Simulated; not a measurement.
Nuclear-site quantities of GeAs as the cell is scaled

```
Ge As
1.0
    -1.85750    1.85750    2.91600
     1.85750   -1.85750    2.91600
     1.85750    1.85750   -2.91600
Ge As
1 1
Direct
  0.00000 0.00000 0.00000
  0.41400 0.41400 0.00000
```

Atom numbers follow the list: Ge1, As2.

The geometry is COD entry 1528444, unchecked; take it as a test cell.

Computed with an electronic-structure code, DFT, LDA, all-electron PAW with datasets made for the crystal, scalar-relativistic.

Settings: a Γ-centred 14×14×14 k mesh, Fermi–Dirac smearing of 0.05 eV, cutoff 180 eV (chosen by the program for this cell), no spin polarisation.

The contact density is the mean electron density over the nuclear volume; its changes set Mössbauer isomer shifts. Changes below are taken from the unscaled cell, where it is 209297 e/Å³ at Ge1, 234432 e/Å³ at As2.


```json
{"V/V(cell)": "0.9400", "P (GPa)": "3.5", "Δρ(0) Ge1 (e/Å³)": "-2.49", "Δρ(0) As2 (e/Å³)": "-2.34"}
{"V/V(cell)": "0.9600", "P (GPa)": "1.5", "Δρ(0) Ge1 (e/Å³)": "-1.67", "Δρ(0) As2 (e/Å³)": "-1.55"}
{"V/V(cell)": "0.9800", "P (GPa)": "-0.2", "Δρ(0) Ge1 (e/Å³)": "?", "Δρ(0) As2 (e/Å³)": "?"}
{"V/V(cell)": "0.9900", "P (GPa)": "-1.0", "Δρ(0) Ge1 (e/Å³)": "-0.42", "Δρ(0) As2 (e/Å³)": "-0.38"}
{"V/V(cell)": "1.0000", "P (GPa)": "-1.8", "Δρ(0) Ge1 (e/Å³)": "0.00", "Δρ(0) As2 (e/Å³)": "0.00"}
{"V/V(cell)": "1.0100", "P (GPa)": "-2.5", "Δρ(0) Ge1 (e/Å³)": "0.39", "Δρ(0) As2 (e/Å³)": "0.35"}
{"V/V(cell)": "1.0200", "P (GPa)": "-3.2", "Δρ(0) Ge1 (e/Å³)": "0.80", "Δρ(0) As2 (e/Å³)": "?"}
{"V/V(cell)": "1.0400", "P (GPa)": "-4.4", "Δρ(0) Ge1 (e/Å³)": "1.64", "Δρ(0) As2 (e/Å³)": "1.47"}
```

Q: What belongs in the row "1.0200", column "Δρ(0) As2 (e/Å³)"?

A: 0.72.

Q: Fill in "Δρ(0) Ge1 (e/Å³)" for the row "0.9800".

A: -0.83.

Q: Give the missing entry: row "0.9800", column "Δρ(0) As2 (e/Å³)".

A: -0.77.

The datasets are made afresh for each cell, so very small changes are uncertain.

Run times: 8 timed runs behind this (inputs of 2 atoms) needed 11 to 17 s of wall time each (median 12 s), on one thread of Intel Xeon 6975P-C (Granite Rapids). Launch command: `dft run input.yaml --threads 1 --pin off --max-ram 3072MiB --backend cpu --events-out ev --progress --plain --runs-dir out`. The hosts were shared, and the program was a development build.
